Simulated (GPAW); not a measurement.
ZrTiN2, 4 atoms in the cell. Symmetry: P4/mmm, No. 123, tetragonal system. The conventional cell has a = 3.159 Å, b = 3.159 Å, c = 4.460 Å, α = 90.00°, β = 90.00°, γ = 90.00°. Around Zr (site symmetry 4/mmm) lie 6 N at 2.23 Å. Ti (site symmetry 4/mmm) has 6 N at 2.23 Å as nearest neighbours. N (site symmetry 4/mmm) has 2 Ti at 2.23 Å and 4 Zr at 2.23 Å as nearest neighbours. Around N (site symmetry 4/mmm) lie 2 Zr at 2.23 Å and 4 Ti at 2.23 Å. The cell comes from a database or a generator and needn't be the stable form of this composition.

- Program: GPAW 26.7.0
- Task: band structure
- Functional: PBEsol
- Potentials or basis: PAW data sets generated in the run's folder for this functional
- Cutoff: 800 eV
- Basis: pw
- k mesh: 7 × 7 × 5
- Occupations: fermi-dirac, width 0.05 eV
- Spin: no spin polarisation
- Maxiter: 150
- Band path: GXMGZRAZ,XR,MA
- Band points: 100

Potentials or basis: PAW data sets generated in the run's folder for this functional, pw.

Launch:

```bash
$ gpaw-setup -f PBEsol N Ti Zr
$ OMP_NUM_THREADS=1 python run.py
```

Hardware: 1 thread of Arm Neoverse V1 (shared host).

Q: Estimate the wall time of this run.

A: It took 2.6 min on 1 thread of Arm Neoverse V1 (shared host), peak memory 0.48 GiB. Counts: scf iterations 17, plane waves 2301, bands 33, k points 30.
